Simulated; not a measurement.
# Cu (Fm-3m): a series of runs, part 2 of 3

Earlier steps stand in the parts before.

## Step 3: Relaxation of cell and atoms, revPBE+D3(BJ)

Input file input.yaml:

```yaml
crystal:
  lattice:
    - [0.0, 1.8075, 1.8075]
    - [1.8075, 0.0, 1.8075]
    - [1.8075, 1.8075, 0.0]
  atoms:
    - { symbol: Cu, position: [0.0, 0.0, 0.0] }
hamiltonian:
  xc: revpbe
  pseudopotentials: { kind: paw }
  dispersion: d3bj
kpoints:
  mp_grid: { grid: [13, 13, 13] }
scf:
  occupations: { method: fermi_dirac, width: 0.05 }
output:
  forces: true
  stress: true
  write_density: true
  write_potential: true
  elf: true
  volumetric_format: npy
relax:
  f_tol: 0.01
  max_steps: 40
  cell: { stress_tol: 0.05 }
```

Potentials or basis: built-in PAW.

The run is started by

```console
$ dft run input.yaml --threads 2 --pin off --max-ram 5632MiB --backend cpu --events-out ev --progress --plain --runs-dir out
```

What it wrote:

```text
Warning: RAYON_NUM_THREADS=2 ignored (pool sized by the plan → 2); use --threads N
Engine: dft, x86_64-unknown-linux-gnu
Pseudopotentials: kind: paw
Pseudopotential: Cu, paw, valence charge 19, recommended cutoff 420 eV (normal), Cu.paw
Functional definition: revPBE
  parameter kappa = 1.245
  parameter beta = 0.06672455060314922
  exchange = pbe_x(kappa = kappa, mu = beta*pi^2/3)
  correlation = pbe_c(beta = beta)
Crystal: 1 atoms, lattice volume = 11.810 Å³
Basis set: ecut = 420 eV, 259 PW (Γ), exchange–correlation on 36×36×36 points (8 copies of the dense FFT grid, shifted against one another)
Bands: 14, of which v1, the nominal top of the filled ones, is band 10 counted from 1 (9 counted from 0)
Symmetry: 48 space group operations
Space group: Fm-3m (ITA 225), of the structure as read, at distance tolerance 2.3e-5 Å
k-points: 84 of 2197
Non-local potential: Cu, projectors of the file, l = 0: 3, l = 1: 2, l = 2: 3, l = 3: 1
PAW form: soft (Blöchl's): semilocal exchange-correlation on the pseudo side does not see the compensation charge
PAW frozen core: Cu, regenerated for the run's functional, and the local potential with it (the file was generated under x = pbe(κ = 0.804, μ = 0.2195149727645171), c = pbe(β = 0.06672455060314922))
PAW one-centre angular grid: Cu, 590 points (default); XC on 64 Gauss nodes
Initial density: superposition of atomic densities (neutral atoms: chi_scale 0, normalization atom), corrected by the library's trained network
Initial wavefunctions: pseudopotential atomic-orbital guess
Functional: x = revpbe(κ = 1.245, μ = 0.2195149727645171), c = pbe(β = 0.06672455060314922)
SCF iter   1: F=—  HF=-6629.995236 eV  |F-HF|=—  |Δ(HF+E_count)|=         —  Δρ=6.62e-3  dr2=2.54e-3  ethr=1.77e-3  ⟨swp⟩=5.7  Hψ=5944  notcnv=0
[... 114 lines left out ...]
--- Per-component energies (eV) ---
  E_band       = -331.214800
  E_kinetic    = 300.808622
  E_local      = -3917.087047  (includes V_loc(G=0)·N_el)
  E_nonlocal   = 388.631981
  E_hartree    = 1731.190910
  E_xc         = -90.283861
  E_vxc        = -116.458106  (∫ρ·V_xc dr)
  E_paw        = -1665.612697  (= ΣΔE_a)
  E_vpaw       = -449.492370  (= ΣTr[D̂ρ^β])
  E_aug_tail   = 0.000282  (compensation charges beyond the density's cutoff)
  E_ewald      = -3376.426046
  E_disp       = -1.213895  (pairwise vdW)
  E_core_change = -0.029953  (= ΣΔE_core)
  E_smearing   = -0.002752  (= −TS)
  E_closure    = 0.000000  (closes the sum)
  Σ components = -6630.024456   (vs F -6630.024456, Δ=0.00e0)
--- Forces (eV/Å), atoms counted from 1 ---
  atom   1  Cu     0.00000000     0.00000000     0.00000000
  max |Σ_I F_I| component: 3.16e-30 eV/Å
--- Stress (GPa, compression-positive) ---
        0.001317       0.000000       0.000000
        0.000000       0.001317      -0.000000
        0.000000      -0.000000       0.001317
  P = ⅓ Tr σ = 0.0013 GPa (0.013 kbar)
--- Band table (eV; the first three rows and the last of 84) ---
  k-point 0: bands = ["-94.3855", "-51.6218", "-51.6218", "-51.6218", "8.5132", "15.2497", "15.2497", "15.2497", "16.1781", "16.1781", "41.6363", "44.7729", "44.7729", "44.7729"]
  k-point 1: bands = ["-94.3845", "-51.6300", "-51.6230", "-51.6230", "8.7400", "15.1979", "15.2944", "15.2944", "16.1606", "16.1606", "40.3550", "42.8260", "44.1421", "44.1421"]
  k-point 2: bands = ["-94.3815", "-51.6527", "-51.6264", "-51.6264", "9.4038", "15.0710", "15.3910", "15.3910", "16.1438", "16.1438", "36.5167", "42.2546", "43.2083", "43.2083"]
  k-point 83: bands = ["-94.3603", "-51.7220", "-51.7104", "-51.6747", "13.9775", "14.5186", "14.7861", "16.1422", "16.9463", "23.5932", "25.6279", "27.6795", "28.4323", "46.6423"]
--- Relaxed structure (6 steps of the walk, 6 accepted, 2 SCFs on fresh bases) ---
  F+E_penalty+E_count = -6630.02445577 eV   max|allowed force component| = 0.000e0 eV/Å   (the final SCF, on the basis selected at the relaxed cell)
  cell:  # Å, volume = 10.9909 Å³
    - [-3.6622986486437115e-35, 1.764688453230487, 1.764688453230487]
    - [1.764688453230487, 2.627301204461789e-34, 1.764688453230487]
    - [1.764688453230487, 1.764688453230487, 2.1336870387750286e-34]
  atoms:
    - { symbol: Cu, position: [0.0, 0.0, 0.0] }
```

rho_z.tsv:

```text
# z_ang	rho[e/angstrom^3]
# format = dft-planar-average/11
# lattice	-0.000000000	1.764688453	1.764688453
# lattice	1.764688453	0.000000000	1.764688453
# lattice	1.764688453	1.764688453	0.000000000
# sites	1
# site	29	0.000000000	0.000000000	0.000000000
0.000000	4.940383e0
0.138647	4.450312e0
0.277294	3.301837e0
0.415941	2.110370e0
0.554588	1.247094e0
0.693235	7.396412e-1
0.831882	4.730092e-1
0.970529	3.421234e-1
1.109176	2.870154e-1
1.247823	2.734019e-1
1.386470	2.870154e-1
1.525117	3.421234e-1
1.663764	4.730092e-1
1.802411	7.396412e-1
1.941058	1.247094e0
2.079705	2.110370e0
2.218352	3.301837e0
2.356999	4.450312e0
```

v_z.tsv:

```text
# z_ang	v_es[eV]	v_tot[eV]
# format = dft-planar-average/11
# xc	revpbe
# density_cutoff_ev	1680
# datasets	Cu=:simpson_from_first_knot:soft:shift=505974
# lattice	-0.000000000	1.764688453	1.764688453
# lattice	1.764688453	0.000000000	1.764688453
# lattice	1.764688453	1.764688453	0.000000000
# sites	1
# site	29	0.000000000	0.000000000	0.000000000
0.000000	-1.141992e-1	-1.485018e1
0.138647	3.218523e-1	-1.426192e1
0.277294	1.631755e0	-1.251697e1
0.415941	3.802910e0	-9.705340e0
0.554588	6.723078e0	-6.045310e0
0.693235	1.006997e1	-1.943934e0
0.831882	1.329813e1	1.975715e0
0.970529	1.583134e1	5.063067e0
1.109176	1.731328e1	6.910401e0
1.247823	1.776157e1	7.489196e0
1.386470	1.731328e1	6.910401e0
1.525117	1.583134e1	5.063067e0
1.663764	1.329813e1	1.975715e0
1.802411	1.006997e1	-1.943934e0
1.941058	6.723078e0	-6.045310e0
2.079705	3.802910e0	-9.705340e0
2.218352	1.631755e0	-1.251697e1
2.356999	3.218523e-1	-1.426192e1
```

Run time: 6.1 s. Hardware: 2 threads of Intel Xeon Platinum 8259CL at 2.50GHz (Skylake/Cascade Lake), shared host; peak memory 0.36 GiB.

What came out:

```
Free energy                            : -6630.0245 eV
Relaxed volume                         : 10.99 Å³/atom
Relaxed cell                           : a = 2.496 Å, b = 2.496 Å, c = 2.496 Å, α = 60.00°, β = 60.00°, γ = 60.00°
Space group after relaxing (to 0.05 Å) : Fm-3m (No. 225)
Energy gained by relaxing              : 29.7 meV/atom
Ionic steps                            : 8
Pressure after relaxing                : 0.0 GPa
Band gap on the k mesh                 : none (metal or under the smearing width)
```

Step by step:
| step | energy change (eV) | largest force (eV/Å) | volume (Å³) |
| --- | --- | --- | --- |
| 1 | 0.0000 | 0.0000 | 11.81 |
| 2 | -0.0230 | 0.0000 | 11.38 |
| 3 | -0.0306 | 0.0000 | 10.92 |
| 4 | -0.0307 | 0.0000 | 10.99 |
| 5 | -0.0307 | 0.0000 | 10.99 |
| 6 | -0.0297 | 0.0000 | 10.99 |
| 7 | -0.0297 | 0.0000 | 10.99 |
| 8 | -0.0297 | 0.0000 | 10.99 |

Final structure:
```
Cu
1.0
     0.00000    1.76469    1.76469
     1.76469    0.00000    1.76469
     1.76469    1.76469    0.00000
Cu
1
Direct
  0.00000 0.00000 0.00000
```

Caveat: the plane-wave basis is chosen anew once the cell has moved, so the energies of steps on either side of that aren't comparable; pairwise dispersion overbinds metals, which lowers pressure and volume; the PAW data sets come from PBE, with cores solved anew for the run's functional, which leaves a small shift of forces and pressure.

## Step 4: Relaxation of cell and atoms, revPBE+D4

Changes to input.yaml since step 3:

```diff
@@ -10,3 +10,3 @@
   pseudopotentials: { kind: paw }
-  dispersion: d3bj
+  dispersion: d4
 kpoints:
@@ -18,6 +18,2 @@
   stress: true
-  write_density: true
-  write_potential: true
-  elf: true
-  volumetric_format: npy
 relax:
```

The run is started by

```console
$ dft run input.yaml --threads 2 --pin off --max-ram 5632MiB --backend cpu --events-out ev --progress --plain --runs-dir out
```

Run time: 5.3 s. Hardware: 2 threads of Intel Xeon Platinum 8259CL at 2.50GHz (Skylake/Cascade Lake), shared host; peak memory 0.34 GiB.

Results (log left out):

```yaml
Free_energy: -6629.8642 eV
Relaxed_volume: 11.22 Å³/atom
Relaxed_cell: a = 2.513 Å, b = 2.513 Å, c = 2.513 Å, α = 60.00°, β = 60.00°, γ = 60.00°
Space_group_after_relaxing_to_0.05_Å: Fm-3m (No. 225)
Energy_gained_by_relaxing: 14.7 meV/atom
Ionic_steps: 7
Pressure_after_relaxing: 0.0 GPa
```

Step by step:
```
step  energy change (eV)  largest force (eV/Å)  volume (Å³)
   1              0.0000                0.0000        11.81
   2             -0.0115                0.0000        11.50
   3             -0.0154                0.0000        11.19
   4             -0.0154                0.0000        11.22
   5             -0.0147                0.0000        11.22
   6             -0.0147                0.0000        11.22
   7             -0.0147                0.0000        11.22
```

Final structure:
```
Cu
1.0
     0.00000    1.77703    1.77703
     1.77703    0.00000    1.77703
     1.77703    1.77703    0.00000
Cu
1
Direct
  0.00000 0.00000 0.00000
```

Caveat: the plane-wave basis is chosen anew once the cell has moved, so the energies of steps on either side of that aren't comparable; the PAW data sets come from PBE, with cores solved anew for the run's functional, which leaves a small shift of forces and pressure.

(Part 2 of 3 ends here.)
